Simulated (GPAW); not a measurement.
# GaAs (P6_3mc) in GPAW: further runs, part 2 of 3

GPAW 26.7.0.

**3. Band structure, mBEEF, spin-orbit coupling, no magnetisation**

Contents of run.py:

```python
import numpy as np
from ase.dft.bandgap import bandgap
from ase.io import read, write
from ase.units import GPa
from gpaw import GPAW, PW
from gpaw.spinorbit import soc_eigenstates

atoms = read('GaAs.cif')

calc = GPAW(mode=PW(600),
            xc='mBEEF',
            kpts={'size': (6, 6, 3), 'gamma': True},
            occupations={'name': 'fermi-dirac', 'width': 0.05},
            nbands=18,
            convergence={'density': 1e-05, 'energy': 1e-05},
            maxiter=150,
            txt='gpaw.txt')
atoms.calc = calc
energy = atoms.get_potential_energy()
forces = atoms.get_forces()
stress = atoms.get_stress()
calc.write('gs.gpw')
write('result.traj', atoms)
print(f'Energy: {energy:.6f} eV')
print('Forces (eV/A):')
print(forces.round(4))
print('Stress (GPa):', (stress / GPa).round(3))
print('Fermi level:', round(calc.get_fermi_level(), 4), 'eV')
print(f'Gap: {bandgap(calc)[0]:.4f} eV, direct: {bandgap(calc, direct=True)[0]:.4f} eV')

path = atoms.cell.bandpath('GMKGALHA,LM,KH', npoints=60, eps=1e-4)
bs_calc = calc.fixed_density(kpts=path, symmetry='off', nbands=34,
                             convergence={'bands': 'CBM+6.0', 'eigenstates': 1e-6}, txt='bands.txt')
bs = bs_calc.band_structure()
bs.write('bs.json')
print(f'Gap on the path: {bandgap(bs_calc)[0]:.4f} eV')

soc = soc_eigenstates(bs_calc, theta=54.7, phi=45, ignore_xc_potential=True)
np.savetxt('soc_bands.dat', soc.eigenvalues(), fmt='%.4f')
mesh = soc_eigenstates('gs.gpw', theta=54.7, phi=45, ignore_xc_potential=True)
np.savetxt('soc_mesh.dat', mesh.eigenvalues(), fmt='%.4f')
print('Fermi level with spin-orbit coupling:', round(mesh.fermi_level, 4), 'eV')
```

Contents of GaAs.cif:

```cif
data_GaAs
_cell_length_a 3.99359044
_cell_length_b 3.99359044
_cell_length_c 6.58610919
_cell_angle_alpha 90.00000000
_cell_angle_beta 90.00000000
_cell_angle_gamma 120.00000000
_space_group_name_H-M_alt 'P6_3mc'
_space_group_name_Hall 'P 6c -2c'
_space_group_IT_number 186
loop_
_space_group_symop_operation_xyz
'x,y,z'
'x-y,x,z+1/2'
'-y,x-y,z'
'-x,-y,z+1/2'
'-x+y,-x,z'
'y,-x+y,z+1/2'
'y,x,z+1/2'
'x,x-y,z'
'x-y,-y,z+1/2'
'-y,-x,z'
'-x,-x+y,z+1/2'
'-x+y,y,z'
loop_
_atom_site_label
_atom_site_type_symbol
_atom_site_symmetry_multiplicity
_atom_site_Wyckoff_symbol
_atom_site_fract_x
_atom_site_fract_y
_atom_site_fract_z
_atom_site_occupancy
As1 As 2 b 0.6666666667 0.3333333333 0.8740159000 1
Ga1 Ga 2 b 0.6666666667 0.3333333333 0.4999841000 1
```

Potentials or basis: GPAW PAW data sets (gpaw-data 1.2.1), pw.

Launch:

```sh
> OMP_NUM_THREADS=1 python run.py
```

gpaw.txt:

```text
__  _  _
 | _ |_)|_||  |
 |__||  | ||/\| - 26.7.0

Input parameters:
  mode=PW(ecut=600.0),
  convergence={'density': 1e-05, 'energy': 1e-05},
  kpts=MonkhorstPack(size=(6, 6, 3), gamma=True),
  maxiter=150,
  nbands=18,
  occupations=Occupations(name='fermi-dirac', width=0.05),
  xc=XC(name='mBEEF')

Diagonalizing LCAO Hamiltonian
Converting LCAO to pw mode

        Ga
            As

            Ga
        As

Atoms  # Å, Bohr magnetons
|   | symbol |        x |        y |        z |    initial magnetic moments |
|---|--------|----------|----------|----------|-----------------------------|
| 0 |     As | 1.996795 | 1.152850 | 5.756364 | ( 0.0000,  0.0000,  0.0000) |
| 1 |     As | 0.000000 | 2.305701 | 2.463310 | ( 0.0000,  0.0000,  0.0000) |
| 2 |     Ga | 1.996795 | 1.152850 | 3.292950 | ( 0.0000,  0.0000,  0.0000) |
| 3 |     Ga | 0.000000 | 2.305701 | 6.586004 | ( 0.0000,  0.0000,  0.0000) |

Unit cell  # Å
| periodic |         x |        y |        z |  lengths |     angles |
|----------|-----------|----------|----------|----------|------------|
|      yes |  3.993590 | 0.000000 | 0.000000 | 3.993590 |  90.000000 |
|      yes | -1.996795 | 3.458551 | 0.000000 | 3.993590 |  90.000000 |
|      yes |  0.000000 | 0.000000 | 6.586109 | 6.586109 | 120.000000 |

Number of symmetries: 6
Symmetry operations  # r_c * U_cc + t_c -> r_c
|   | kind |            matrix            |
|---|------|------------------------------|
| 0 |  σ   |  1, 1, 0,  0,-1, 0,  0, 0, 1 |
| 1 |  E   |  1, 0, 0,  0, 1, 0,  0, 0, 1 |
| 2 |  C3  |  0, 1, 0, -1,-1, 0,  0, 0, 1 |
| 3 |  σ   |  0,-1, 0, -1, 0, 0,  0, 0, 1 |
| 4 |  σ   | -1, 0, 0,  1, 1, 0,  0, 0, 1 |
| 5 |  C3  | -1,-1, 0,  1, 0, 0,  0, 0, 1 |

BZ-sampling:
  Number of BZ points: 108
  Number of IBZ points: 17

  Monkhorst-Pack size: [6, 6, 3]
  Monkhorst-Pack shift: [0.08333333333333333, 0.08333333333333333, 0.0]

K-points  # in reciprocal-cell coordinates
|     |                                coordinates |     weight |
|-----|--------------------------------------------|------------|
|   0 | (  0.00000000,   0.00000000,   0.00000000) | 0.00925926 |
|   1 | (  0.00000000,   0.00000000,   0.33333333) | 0.01851852 |
|   2 | (  0.16666667,   0.00000000,  -0.33333333) | 0.05555556 |
|   3 | (  0.16666667,   0.00000000,   0.00000000) | 0.05555556 |
|   4 | (  0.16666667,   0.00000000,   0.33333333) | 0.05555556 |
|   5 | (  0.33333333,  -0.16666667,   0.00000000) | 0.05555556 |
|   6 | (  0.33333333,  -0.16666667,   0.33333333) | 0.11111111 |
|   7 | (  0.33333333,   0.00000000,  -0.33333333) | 0.05555556 |
|   8 | (  0.33333333,   0.00000000,   0.00000000) | 0.05555556 |
|   9 | (  0.33333333,   0.00000000,   0.33333333) | 0.05555556 |
| ... |                                            |            |
|  16 | (  0.50000000,   0.50000000,   0.33333333) | 0.05555556 |
[... 74 lines left out ...]

eigensolver:
  PPCG
  Converge bands: occupied
  niter=2

density mixing:
  MSR1-Mixer
  Pratt-step length: 0.05
  Maximum mixing coefficient: 0.75
  Old densities: 10
  SVD Regularization: 0.005
  Good broyden scale: 1.0
  Trust region scale: 1.0
  Backstep threshold: 4.0
  History deletion threshold: 6.0
  Fourier metric: weight=20.0, sigma=0.015

occupation numbers:
  Fermi-Dirac:
    width: 0.0500  # eV

poisson solver:
  ecut: 4800.0  # eV

xc functional:
  name: mBEEF with 2 nearest neighbor stencil

convergence criteria:
- Maximum integral of absolute [dens]ity change: 1e-05 electrons / valence electron
- Maximum [total energy] change in last 3 cyles: 1e-05 eV / valence electron
- Maximum integral of absolute [eigenst]ate change: 4e-08 eV^2 / valence electron
maximum number of iterations: 150

SCF iterations
|iter     | |      energy | eigst |  dens |
|---------|-|-------------|-------|-------|
|iter:   1| | -294.115123 | -0.64 |       |
|iter:   2| | -286.818043 | -1.32 | -0.94 |
|iter:   3| |-10008081.662605 | +6.60 | -0.93 |
|iter:   4| | -278.851302 | +2.13 | +2.55 |
|iter:   5| | -286.674373 | +0.56 | -0.59 |
|iter:   6| | -287.035126 | -1.00 | -1.35 |
|iter:   7| | -287.002819 | -2.12 | -1.37 |
|iter:   8| | -287.010473 | -3.23 | -1.83 |
|iter:   9| | -287.009376 | -4.02 | -2.04 |
|iter:  10| | -287.009692 | -4.39 | -2.41 |
|iter:  11| | -287.009938 | -4.83 | -2.90 |
|iter:  12| | -287.009945 | -5.97 | -3.05 |
|iter:  13| | -287.009943c| -6.74 | -3.28 |
|iter:  14| | -287.009941c| -6.87 | -3.50 |
|iter:  15| | -287.009942c| -7.54c| -4.04 |
|iter:  16| | -287.009942c| -8.07c| -5.02c|

Converged in 16 steps
Energy contributions relative to reference atoms: (reference = -228775.290258)

Energy contributions:
  Kinetic:          65.935110
  Coulomb:         -58.161859
  Zero:              0.023249
  External:          0.000000
  Xc:             -294.806441
  Entropy:          -0.000002
  Spinorbit:         0.000000
  ----------------------------
  Free energy:    -287.009943
  Extrapolated:   -287.009942

dipole moment: (-0.000030, -0.000061, 20.585481)  # |e|*Ang

Fermi level: 4.909
Eigenvalues  # (at kpt = [0.000, 0.000, 0.000])
| band index |      eig [eV] | occ [0-2] |
|------------|---------------|-----------|
|          0 |        -8.630 |     2.000 |
|          1 |        -6.996 |     2.000 |
|          2 |        -2.314 |     2.000 |
|          3 |         3.161 |     2.000 |
|          4 |         3.161 |     2.000 |
|          5 |         4.237 |     2.000 |
[... 8 lines left out ...]
|         14 |        10.240 |     0.000 |
|         15 |        12.648 |     0.000 |
|        ... |               |           |
|         17 |        12.928 |     0.000 |

Gap: 0.931 eV
Transition (v -> c):
  (s=0, k=0, n=7, [0.00, 0.00, 0.00]) -> (s=0, k=0, n=8, [0.00, 0.00, 0.00])
No difference between direct/indirect transitions

Forces  # eV/Ang
|        x |        y |        z |
|----------|----------|----------|
|  0.00000 |  0.00000 | -0.00956 |  # As   0
|  0.00000 | -0.00000 | -0.00954 |  # As   1
| -0.00000 |  0.00000 |  0.00968 |  # Ga   2
|  0.00000 |  0.00000 |  0.00967 |  # Ga   3

Stress tensor  # eV/Ang^3
|         x |         y |         z |
|-----------|-----------|-----------|
| -0.005691 |  0.000000 |  0.000000 |
|  0.000000 | -0.005691 | -0.000000 |
|  0.000000 | -0.000000 | -0.004141 |

# Writing to gs.gpw (mode='')
```

stdout:

```text
Energy: -287.009942 eV
Forces (eV/A):
[[ 0.      0.     -0.0096]
 [ 0.     -0.     -0.0095]
 [-0.      0.      0.0097]
 [ 0.      0.      0.0097]]
Stress (GPa): [-0.912 -0.912 -0.664 -0.     0.     0.   ]
Fermi level: 4.9088 eV
Gap: 0.9311 eV, direct: 0.9311 eV
Gap on the path: 0.9311 eV
Fermi level with spin-orbit coupling: 4.9535 eV
```

bands.txt:

```text
Diagonalizing LCAO Hamiltonian
Converting LCAO to pw mode
convergence criteria:
- Maximum integral of absolute [eigenst]ate change: 1e-06 eV^2 / valence electron
maximum number of iterations: 150

SCF iterations
|iter     | |      energy | eigst |  dens |
|---------|-|-------------|-------|-------|
|iter:   1| |             | +0.78 |       |
[... 64 lines left out ...]
         [0.5       , 0.        , 0.25      ],
         [0.5       , 0.        , 0.125     ],
         [0.5       , 0.        , 0.        ],
         [0.33333333, 0.33333333, 0.        ],
         [0.33333333, 0.33333333, 0.125     ],
         [0.33333333, 0.33333333, 0.25      ],
         [0.33333333, 0.33333333, 0.375     ],
         [0.33333333, 0.33333333, 0.5       ]])),
  maxiter=150,
  nbands=34,
  occupations=Occupations(name='fermi-dirac', width=0.05),
  symmetry=Symmetry(point_group=False, time_reversal=False),
  xc=XC(name='mBEEF')
```

Run time: 3.8 min. Hardware: 1 thread of Arm Neoverse V1, shared host; peak memory 0.45 GiB.

What came out:

```
Free energy             : -287.0099 eV
Pressure                : 0.8 GPa
Largest force           : 0.010 eV/Å
Band gap on the k mesh  : 0.81 eV, direct
Band gap along the path : 0.81 eV, direct
```

Forces on the atoms (eV/Å):
```
As   0.000  0.000 -0.010
As   0.000  0.000 -0.010
Ga   0.000  0.000  0.010
Ga   0.000  0.000  0.010
```

Stress tensor (GPa, compression positive):
```
0.91 0.00 0.00
0.00 0.91 0.00
0.00 0.00 0.66
```

Levels at the corners of the path, in eV from the valence-band top:
```tsv
point	band 14	band 15	band 16	band 17	band 18	band 19
Γ	-0.10	0.00	0.00	0.81	0.81	1.04
M	-2.48	-1.35	-1.35	1.68	1.68	2.63
K	-3.13	-2.89	-2.89	2.65	2.65	4.90
Γ	-0.10	0.00	0.00	0.81	0.81	1.04
A	-0.73	-0.73	-0.73	1.77	1.77	1.77
L	-2.18	-2.18	-2.18	1.62	1.62	1.62
H	-1.90	-1.86	-1.86	2.36	2.36	2.40
A	-0.73	-0.73	-0.73	1.77	1.77	1.77
L	-2.18	-2.18	-2.18	1.62	1.62	1.62
M	-2.48	-1.35	-1.35	1.68	1.68	2.63
K	-3.13	-2.89	-2.89	2.65	2.65	4.90
H	-1.90	-1.86	-1.86	2.36	2.36	2.40
```

Caveat: spin-orbit coupling was added after a scalar SCF, so levels and gaps hold it while energy, forces, pressure and moments don't; this program's spin-orbit splittings come out too wide for heavy elements; the PAW data sets were made with another functional, which shifts forces and pressure a little.

[end of part 2 of 3]
